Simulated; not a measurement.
All numbers below come from DFT PBE, scalar-relativistic, plane waves, PAW.

Cutoff 420 eV; k points 6×6×6 on the computed 12-atom cell (Γ-centred); Gaussian smearing, width 0.10 eV; no spin polarisation.

```
CELL_PARAMETERS angstrom
4.38641 2.56721 3.67083
-4.34132 2.52514 3.64558
-0.01388 -5.11017 3.67069
ATOMIC_POSITIONS crystal
Sr 0.74342 0.99329 0.25141
Sr 0.25777 0.75086 0.00558
Sr 0.00963 0.25288 0.74431
Ca 0.48985 0.49885 0.48844
Si 0.20876 0.20807 0.20593
Si 0.04783 0.69967 0.54358
Si 0.55537 0.04753 0.70624
Si 0.69340 0.54394 0.04529
Si 0.79380 0.79178 0.79817
Si 0.94366 0.45907 0.30630
Si 0.45867 0.30048 0.95541
Si 0.29785 0.95359 0.44933
```

(1) Is this geometry at equilibrium? Which atom feels the largest force?

(2) Give all forces and the stress.

Answers

(1) It isn't. Atom 7 (Si) feels (-0.99, 0.44, -0.53) eV/Å, 1.203 eV/Å in size.

(2)
```tsv
atom	Fx	Fy	Fz
Sr1	0.105	0.294	0.330
Sr2	-0.383	0.109	-0.432
Sr3	0.008	-0.390	-0.104
Ca4	0.221	-0.240	0.216
Si5	-0.758	0.080	-0.186
Si6	-0.089	-0.119	0.877
Si7	-0.991	0.436	-0.525
Si8	0.376	-0.151	1.075
Si9	0.610	0.262	0.160
Si10	0.284	0.222	-0.908
Si11	-0.059	0.112	-0.981
Si12	0.675	-0.615	0.479
```
Stress (GPa, compression positive):
```
10.99 -0.95 -0.22
-0.95  9.93  0.28
-0.22  0.28  9.22
```

Cost: 1 run of about 1.1 core-minutes, on Intel Xeon 6975P-C (Granite Rapids) (shared hosts).